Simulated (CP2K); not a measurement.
Write the native input for CP2K 2026.2 that does the following.

```yaml
Task: band structure
Functional: SCAN
Potentials_or_basis: POTENTIAL_UZH Se GTH-SCAN-q6, Ti GTH-SCAN-q12, S GTH-SCAN-q6; TZVP-MOLOPT-SCAN-GTH basis
Density_cutoff: 9184 eV
k_mesh: 9 × 9 × 5
Occupations: fermi-dirac, width 0.05 eV
Spin: no spin polarisation
SCF_solver: diagonalisation with k points
Quickstep_method: GPW
EPS_DEFAULT: 1.0E-10
EPS_SCF: 1.0E-6
MAX_SCF: 100
SCF_GUESS: ATOMIC
k_points_reduced_by_the_point_group: yes
Mesh_centred_on_Gamma: yes
CHOLESKY: OFF
EPS_EIGVAL: 1.0E-7
MIXING_METHOD: BROYDEN_MIXING
MIXING_ALPHA: 0.4
NBUFFER: 8
NGRIDS: 5
Basis_sets: Se TZVP-MOLOPT-SCAN-GTH-q6, Ti TZVP-MOLOPT-SCAN-GTH-q12, S TZVP-MOLOPT-SCAN-GTH-q6
Potentials: Se GTH-SCAN-q6 of POTENTIAL_UZH, Ti GTH-SCAN-q12 of POTENTIAL_UZH, S GTH-SCAN-q6 of POTENTIAL_UZH
ADDED_MOS: "[15]"
Points_a_segment_of_the_path_NPOINTS: 8
Bands_added_on_the_path: 2
REL_CUTOFF_Ry: 60 Ry
MIXING_BETA_1/bohr: 1.5 1/bohr
CUTOFF_of_the_grids: 675 Ry
```

Crystal: TiSeS.

```
Se Ti S
1.0
     3.48827    0.00000    0.00000
    -1.74413    3.02093    0.00000
     0.00000    0.00000    6.18189
Se Ti S
1 1 1
Direct
  0.66667 0.33333 0.24321
  0.33333 0.66667 0.98598
  0.00000 0.00000 0.77081
```

The cell comes from a database or a generator and needn't be the stable form of this composition.

The input as run:

tises_bands.inp

```
&GLOBAL
  PROJECT tises_bands
  RUN_TYPE ENERGY_FORCE
  PRINT_LEVEL LOW
&END GLOBAL
&FORCE_EVAL
  METHOD QS
  STRESS_TENSOR ANALYTICAL
  &DFT
    BASIS_SET_FILE_NAME BASIS_MOLOPT_UZH
    POTENTIAL_FILE_NAME POTENTIAL_UZH
    &MGRID
      CUTOFF 675
      REL_CUTOFF 60
      NGRIDS 5
    &END MGRID
    &QS
      METHOD GPW
      EPS_DEFAULT 1.0E-10
    &END QS
    &KPOINTS
      SCHEME MONKHORST-PACK 9 9 5
      GAMMA_CENTERED T
      SYMMETRY T
      SYMMETRY_BACKEND SPGLIB
    &END KPOINTS
    &SCF
      SCF_GUESS ATOMIC
      EPS_SCF 1.0E-6
      MAX_SCF 100
      ADDED_MOS 15
      CHOLESKY OFF
      EPS_EIGVAL 1.0E-7
      &DIAGONALIZATION ON
        ALGORITHM STANDARD
      &END DIAGONALIZATION
      &MIXING ON
        METHOD BROYDEN_MIXING
        ALPHA 0.4
        BETA 1.5
        NBUFFER 8
      &END MIXING
      &SMEAR ON
        METHOD FERMI_DIRAC
        ELECTRONIC_TEMPERATURE [K] 580.226
      &END SMEAR
    &END SCF
    &XC
      &XC_FUNCTIONAL
        &MGGA_X_SCAN
        &END MGGA_X_SCAN
        &MGGA_C_SCAN
        &END MGGA_C_SCAN
      &END XC_FUNCTIONAL
    &END XC
    &PRINT
      &KPOINTS ON
      &END KPOINTS
      &MULLIKEN ON
      &END MULLIKEN
      &MO ON
        ENERGIES T
        OCCUPATION_NUMBERS T
        &EACH
          QS_SCF 0
        &END EACH
        ADD_LAST NUMERIC
      &END MO
      &LOWDIN ON
      &END LOWDIN
      &HIRSHFELD ON
        SHAPE_FUNCTION DENSITY
      &END HIRSHFELD
      &BAND_STRUCTURE
        FILE_NAME bands.bs
        ADDED_MOS 2
        &KPOINT_SET
          UNITS B_VECTOR
          NPOINTS 8
          SPECIAL_POINT GAMMA 0.00000000 0.00000000 0.00000000
          SPECIAL_POINT M 0.50000000 0.00000000 0.00000000
          SPECIAL_POINT K 0.33333333 0.33333333 0.00000000
          SPECIAL_POINT GAMMA 0.00000000 0.00000000 0.00000000
          SPECIAL_POINT A 0.00000000 0.00000000 0.50000000
          SPECIAL_POINT L 0.50000000 0.00000000 0.50000000
          SPECIAL_POINT H 0.33333333 0.33333333 0.50000000
          SPECIAL_POINT A 0.00000000 0.00000000 0.50000000
        &END KPOINT_SET
        &KPOINT_SET
          UNITS B_VECTOR
          NPOINTS 8
          SPECIAL_POINT L 0.50000000 0.00000000 0.50000000
          SPECIAL_POINT M 0.50000000 0.00000000 0.00000000
        &END KPOINT_SET
        &KPOINT_SET
          UNITS B_VECTOR
          NPOINTS 8
          SPECIAL_POINT K 0.33333333 0.33333333 0.00000000
          SPECIAL_POINT H 0.33333333 0.33333333 0.50000000
        &END KPOINT_SET
      &END BAND_STRUCTURE
    &END PRINT
  &END DFT
  &SUBSYS
    &CELL
      ABC 3.4882679803 3.4882679802 6.1818937500
      ALPHA_BETA_GAMMA 90.0000000000 90.0000000000 119.9999999997
      PERIODIC XYZ
    &END CELL
    &COORD
      SCALED
      Se  0.6666666667 0.3333333333 0.2432106800
      Ti  0.3333333333 0.6666666667 0.9859768000
      S   0.0000000000 0.0000000000 0.7708135100
    &END COORD
    &KIND Se
      BASIS_SET TZVP-MOLOPT-SCAN-GTH-q6
      POTENTIAL GTH-SCAN-q6
    &END KIND
    &KIND Ti
      BASIS_SET TZVP-MOLOPT-SCAN-GTH-q12
      POTENTIAL GTH-SCAN-q12
    &END KIND
    &KIND S
      BASIS_SET TZVP-MOLOPT-SCAN-GTH-q6
      POTENTIAL GTH-SCAN-q6
    &END KIND
    &PRINT
      &ATOMIC_COORDINATES ON
      &END ATOMIC_COORDINATES
      &CELL ON
      &END CELL
      &SYMMETRY ON
      &END SYMMETRY
    &END PRINT
  &END SUBSYS
  &PRINT
    &FORCES ON
    &END FORCES
    &STRESS_TENSOR ON
    &END STRESS_TENSOR
  &END PRINT
&END FORCE_EVAL
```

Potentials or basis: POTENTIAL_UZH Se GTH-SCAN-q6, Ti GTH-SCAN-q12, S GTH-SCAN-q6; TZVP-MOLOPT-SCAN-GTH basis.

Command:

```sh
$ OMP_NUM_THREADS=1 cp2k.psmp -i tises_bands.inp -o tises_bands.out
```

It gave:

| Item | Value |
| --- | --- |
| Pressure | -0.5 GPa |
| Band gap on the k mesh | none (metal or under the smearing width) |
| Mulliken charges | Se +0.01; Ti +0.31; S -0.32 e |
| Hirshfeld charges | Se -0.09; Ti +0.24; S -0.15 e |

Caveat: Mulliken charges move with the basis; the basis of atomic orbitals isn't converged, which shifts pressures, moduli and gaps.

Run time: 2.5 min on 1 thread of Arm Neoverse V1, with other jobs on the host, peak memory 0.47 GiB.
